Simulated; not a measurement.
Runs of the program on HfTe2. Symmetry: P-3m1, No. 164, trigonal system. The conventional cell has a = 3.992 Å, b = 3.992 Å, c = 7.032 Å, α = 90.00°, β = 90.00°, γ = 120.00°. Hf (site symmetry -3m) is surrounded by 6 Te at 2.89 Å. Te (site symmetry 3m) is surrounded by 3 Hf at 2.89 Å. The cell is a database's computed one.

| potentials or basis | cutoff (eV) | basis error allowed | pressure (GPa) | largest force (eV/Å) |
| --- | --- | --- | --- | --- |
| all-electron PAW datasets made for the crystal | 380 | - | -2.0 | 0.01 |
| all-electron LAPW, scalar-relativistic | 226 | 0.002 eV/atom | -2.0 | 0.01 |
| all-electron LAPW, non-relativistic | 223 | 0.002 eV/atom | -0.5 | (a) |
| all-electron LAPW, inner shells corrected to Dirac's equation | 226 | 0.002 eV/atom | -2.0 | 0.01 |

Alike in all rows: task band structure; level PBEsol; no spin polarisation; cell as given; k mesh 8 × 8 × 4; smearing fermi-dirac 0.05 eV.

Problem. Fill in the values left out.

Solution. (a) 0.37.

Caveats: this functional lacks dispersion, which binds the layers, so the pressure and a relaxed spacing across them are unreliable; relativity is left out, which matters for the heavier elements (some runs).

The runs don't all hold the same shells in valence.

Run times: 4 timed runs behind this (PBEsol band structure; inputs of 3 atoms) took 47 to 82 s of wall time each, on 2 threads of Intel Xeon at 2.5 GHz (Skylake/Cascade Lake). Launch command: `dft run input.yaml --threads 2 --pin off --max-ram 8192MiB --backend cpu --events-out ev --progress --plain --runs-dir out`. The hosts were shared with other jobs. The program was a development build.
